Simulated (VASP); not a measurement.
# MnSn2 (I4/mcm) in VASP: a series of runs, part 2 of 2

VASP 6.6.1.

## Step 3: Single point, PBE, collinear spin, ferromagnetic start

Input file INCAR:

```
PREC = Accurate ; ENCUT = 520
EDIFF = 1E-6 ; ISMEAR = 0
SIGMA = 0.014 ; LREAL = False
LASPH = True ; NELM = 120
ALGO = Normal ; ISIF = 2
LWAVE = False ; LCHARG = True
ISPIN = 2 ; MAGMOM = 0 0 0 0 4 4
LORBIT = 11 ; LMAXMIX = 4
GGA = PE ; LELF = True
LVHAR = True ; NBANDS = 54
```

Input file KPOINTS:

```
regular mesh
0
Gamma
  6 6 6
```

Input file POSCAR:

```
MnSn2
1.0
   -3.3295000000      3.3295000000      2.7235000000
    3.3295000000     -3.3295000000      2.7235000000
    3.3295000000      3.3295000000     -2.7235000000
Sn Mn
4 2
Direct
    0.8377000000      0.6623000000      0.5000000000
    0.3377000000      0.8377000000      0.1754000000
    0.1623000000      0.3377000000      0.5000000000
    0.6623000000      0.1623000000      0.8246000000
    0.7500000000      0.7500000000      0.0000000000
    0.2500000000      0.2500000000      0.0000000000
```

Potentials or basis: VASP PAW PBE potentials, release 64 (Sn_d, Mn_pv).

Run with:

```sh
> cat potpaw_PBE.64/Sn_d/POTCAR potpaw_PBE.64/Mn_pv/POTCAR > POTCAR
> mpirun -np 1 vasp_std > vasp.out
```

OUTCAR:

```text
PREC = Accurate
   ENCUT = 520
   EDIFF = 1E-6
   ISMEAR = 0
   LREAL = False
   LASPH = True
   NELM = 120
   ISIF = 2
   ISPIN = 2
   LORBIT = 11
   GGA = PE

 ion  position               nearest neighbor table
   1  0.838  0.662  0.500-   6 2.84   6 2.84   5 2.84   5 2.84   3 3.06   3 3.19   3 3.19   2 3.48
                             4 3.48   4 3.48   2 3.48   2 3.53   4 3.53   2 3.53   4 3.53
   2  0.338  0.838  0.175-   6 2.84   5 2.84   5 2.84   6 2.84   4 3.06   4 3.19   4 3.19   3 3.48
                             1 3.48   1 3.48   3 3.48   1 3.53   3 3.53   1 3.53   3 3.53
   3  0.162  0.338  0.500-   5 2.84   5 2.84   6 2.84   6 2.84   1 3.06   1 3.19   1 3.19   2 3.48
                             4 3.48   4 3.48   2 3.48   2 3.53   4 3.53   4 3.53   2 3.53
   4  0.662  0.162  0.825-   6 2.84   5 2.84   5 2.84   6 2.84   2 3.06   2 3.19   2 3.19   3 3.48
                             1 3.48   1 3.48   3 3.48   1 3.53   3 3.53   1 3.53   3 3.53
   5  0.750  0.750  0.000-   6 2.72   6 2.72   3 2.84   3 2.84   1 2.84   4 2.84   1 2.84   2 2.84
                             4 2.84   2 2.84
[... 2944 lines left out ...]
      0.00000      0.00000      1.36175         0.000000     -0.000000      0.000000
 -----------------------------------------------------------------------------------
    total drift:                               -0.000000     -0.000000     -0.000000

  FREE ENERGIE OF THE ION-ELECTRON SYSTEM (eV)
  ---------------------------------------------------
  free  energy   TOTEN  =       -33.2460783847 eV

  energy  without entropy=      -33.2456624963  energy(sigma->0) =      -33.24587044

 total charge

# of ion       s       p       d       tot
------------------------------------------
    1        1.188   1.085  10.007  12.280
    2        1.188   1.085  10.007  12.280
    3        1.188   1.085  10.007  12.280
    4        1.188   1.085  10.007  12.280
    5        0.272   6.222   5.135  11.630
    6        0.272   6.222   5.135  11.630
--------------------------------------------------
tot          5.297  16.784  50.296  72.378

 magnetization (x)

# of ion       s       p       d       tot
------------------------------------------
    1       -0.015  -0.096   0.001  -0.110
    2       -0.015  -0.096   0.001  -0.110
    3       -0.015  -0.096   0.001  -0.110
    4       -0.015  -0.096   0.001  -0.110
    5        0.017   0.008   2.503   2.528
    6        0.017   0.008   2.503   2.528
--------------------------------------------------
tot         -0.027  -0.367   5.011   4.617
```

stdout:

```text
POSCAR found type information on POSCAR SnMn
 POSCAR found :  2 types and       6 ions
 scaLAPACK will be used
 LDA part: xc-table for (Slater+PW92), standard interpolation
 POSCAR, INCAR and KPOINTS ok, starting setup
 FFT: planning ... GRIDC
 FFT: planning ... GRID_SOFT
 FFT: planning ... GRID
 WAVECAR not read
 entering main loop
```

It took 3.4 min on 1 thread of Intel Xeon 6975P-C (Granite Rapids), shared host; peak memory 0.46 GiB.

Results:

```
Free energy                                           : -33.2461 eV
Pressure                                              : -0.9 GPa
Largest force                                         : 0.175 eV/Å
Band gap on the k mesh                                : none (metal or under the smearing width)
Net moment                                            : 4.56 μB per cell
Site moments                                          : Sn -0.11; Mn +2.53 μB
Valence electrons inside the program's atomic spheres : Sn 12.28; Mn 11.63
```

Forces in eV/Å, atoms in the order of the input:
```
Sn   0.124 -0.124  0.000
Sn  -0.124 -0.124  0.000
Sn  -0.124  0.124  0.000
Sn   0.124  0.124  0.000
Mn   0.000  0.000  0.000
Mn   0.000  0.000  0.000
```

Levels at points of the mesh, in eV from the Fermi level:
Spin up:
| k point | band 41 | band 42 | band 43 | band 44 | band 45 | band 46 |
| --- | --- | --- | --- | --- | --- | --- |
| (0.00, 0.00, 0.00) | -1.57 | -1.13 | -0.99 | -0.99 | -0.01 | 0.03 |
| (0.50, 0.00, 0.00) | -1.17 | -1.17 | -0.02 | -0.02 | 1.68 | 1.68 |
| (0.50, 0.50, 0.00) | -1.46 | -1.07 | -0.99 | 0.26 | 0.80 | 0.85 |
| (0.50, 0.50, 0.50) | -1.06 | 0.17 | 0.32 | 1.48 | 2.41 | 2.48 |
Spin down:
| k point | band 36 | band 37 | band 38 | band 39 | band 40 | band 41 | band 42 | band 43 |
| --- | --- | --- | --- | --- | --- | --- | --- | --- |
| (0.00, 0.00, 0.00) | -2.15 | -1.81 | -1.60 | -0.81 | -0.61 | 0.27 | 0.55 | 1.71 |
| (0.50, 0.00, 0.00) | -0.80 | -0.43 | -0.43 | 0.45 | 0.45 | 1.00 | 1.00 | 1.38 |
| (0.50, 0.50, 0.00) | -1.88 | -1.52 | -0.67 | -0.02 | 0.13 | 0.49 | 1.56 | 1.71 |
| (0.50, 0.50, 0.50) | -0.66 | -0.30 | -0.09 | 0.70 | 0.89 | 1.53 | 1.53 | 1.57 |

## Step 4: Relaxation of cell and atoms, PBEsol+D4, collinear spin, ferromagnetic start

Input file INCAR:

```
PREC     = Accurate       # precision mode
ENCUT    = 600            # plane-wave cutoff, eV
EDIFF    = 1E-6           # SCF threshold, eV
ISMEAR   = -1             # smearing method
SIGMA    = 0.05           # smearing width, eV
LREAL    = False          # projectors in reciprocal space
LASPH    = True           # aspherical terms in the spheres
NELM     = 150            # most SCF steps
ALGO     = Normal         # electronic algorithm
ISIF     = 3              # what is computed and relaxed
LWAVE    = False          # write WAVECAR
LCHARG   = False          # write CHGCAR
ISPIN    = 2              # spin polarisation
MAGMOM   = 0 0 0 0 4 4    # initial moments
LORBIT   = 11             # projections on sites
LMAXMIX  = 4              # l up to which the mixer works
GGA      = PS             # functional
IVDW     = 13             # dispersion correction
IBRION   = 2              # ionic algorithm
NSW      = 40             # ionic steps
EDIFFG   = -0.02          # ionic threshold
```

Input file KPOINTS:

```
regular mesh
0
Gamma
  5 5 5
```

POSCAR is that of step 3.

Run with:

```sh
> cat potpaw_PBE.64/Sn_d/POTCAR potpaw_PBE.64/Mn_pv/POTCAR > POTCAR
> mpirun -np 1 vasp_std > vasp.out
```

Run time: 17 min. Hardware: 1 thread of Intel Xeon 6975P-C (Granite Rapids), shared host; peak memory 0.53 GiB.

Results (log left out):

| Property | Result |
| --- | --- |
| Free energy | -37.8383 eV |
| Relaxed volume | 17.69 Å³/atom |
| Relaxed cell | a = 5.223 Å, b = 5.223 Å, c = 5.223 Å, α = 103.92°, β = 103.92°, γ = 121.26° |
| Space group after relaxing (to 0.05 Å) | I4/mcm (No. 140) |
| Energy gained by relaxing | -26.5 meV/atom |
| Ionic steps | 9 |
| Pressure after relaxing | 0.0 GPa |
| Largest force after relaxing | 0.017 eV/Å |
| Band gap on the k mesh | none (metal or under the smearing width) |
| Net moment | 0.01 μB per cell |
| Valence electrons inside the program's atomic spheres | Sn 12.41; Mn 11.83 |
| Dispersion energy per atom | -0.285 eV |

Forces in eV/Å, atoms in the order of the input:
```
Sn  -0.012  0.012  0.000
Sn   0.012  0.012  0.000
Sn   0.012 -0.012  0.000
Sn  -0.012 -0.012  0.000
Mn   0.000  0.000  0.000
Mn   0.000  0.000  0.000
```

The path:
| step | energy change (eV) | largest force (eV/Å) | pressure (GPa) | volume (Å³) |
| --- | --- | --- | --- | --- |
| 1 | 0.0000 | 0.2160 | -7.15 | 120.77 |
| 2 | 0.1849 | 0.1675 | 0.52 | 105.74 |
| 3 | 0.1849 | 0.1469 | -0.65 | 106.66 |
| 4 | 0.1841 | 0.1581 | -0.05 | 106.17 |
| 5 | 0.1648 | 0.1270 | 0.78 | 105.50 |
| 6 | 0.1638 | 0.1168 | 1.06 | 105.31 |
| 7 | 0.1628 | 0.0086 | -1.02 | 106.94 |
| 8 | 0.1600 | 0.0602 | -0.08 | 106.18 |
| 9 | 0.1593 | 0.0166 | -0.02 | 106.11 |

Final structure:
```
Sn Mn
1.0
    -3.21825    3.21825    2.56136
     3.21825   -3.21825    2.56136
     3.21825    3.21825   -2.56136
Sn Mn
4 2
Direct
  0.83849 0.66151 0.50000
  0.33849 0.83849 0.17698
  0.16151 0.33849 0.50000
  0.66151 0.16151 0.82302
  0.75000 0.75000 0.00000
  0.25000 0.25000 0.00000
```

Levels at points of the mesh, in eV from the Fermi level:
Spin up:
```
           k point  band 37  band 38  band 39  band 40  band 41  band 42  band 43  band 44  band 45  band 46
(0.00, 0.00, 0.00)    -2.24    -1.81    -1.57    -1.45    -0.42    -0.38     0.35     0.35     1.16     1.16
```
Spin down:
```tsv
k point	band 38	band 39	band 40	band 41	band 42	band 43	band 44	band 45
(0.00, 0.00, 0.00)	-1.80	-1.57	-1.45	-0.42	-0.38	0.36	0.36	1.17
```

Caveat: the starting moments collapsed, and a magnetic state may lie lower; the PAW data sets were made with another functional, which shifts forces and pressure a little; the volume moved by -12 % from the deposited cell, more than functionals usually miss; pairwise dispersion overbinds metals, which lowers pressure and volume.

## Step 5: The reference run

An earlier run on the cell as given: functional PBE; potentials or basis VASP PAW PBE potentials, release 64 (Sn_d, Mn_pv); cutoff 520 eV; k mesh 6 × 6 × 6; occupations fermi-dirac, width 0.05 eV; collinear spin, ferromagnetic start; starting moments [0.0, 0.0, 0.0, 0.0, 4.0, 4.0] μB.

- Pressure: -1.0 GPa
- Largest force: 0.172 eV/Å
- Band gap on the k mesh: none (metal or under the smearing width)
- Net moment: 4.51 μB per cell
- Site moments: Sn -0.11; Mn +2.51 μB
- Valence electrons inside the program's atomic spheres: Sn 12.28; Mn 11.63

## Step 6: Summary

| task | cell | k mesh | cutoff (eV) | smearing | gap on the mesh (eV) | pressure (GPa) | moment (μB) | largest force (eV/Å) |
| --- | --- | --- | --- | --- | --- | --- | --- | --- |
| relaxation of cell and atoms | relaxed | 5 × 5 × 5 | 600 | fermi-dirac 0.05 eV | none | 0.0 | 4.47 | 0.01 |
| single point | as given | 6 × 6 × 6 | 520 | gaussian 0.014 eV | none | -0.9 | 4.56 | 0.18 |
| single point | as given | 6 × 6 × 6 | 520 | fermi-dirac 0.05 eV | none | -1.0 | 4.51 | 0.17 |

Alike in all rows: level PBE; potentials or basis VASP PAW PBE potentials, release 64 (Sn_d, Mn_pv); spin collinear, ferromagnetic start.

Total energies depend on the potentials used, so only differences within one code and one set of settings carry meaning.
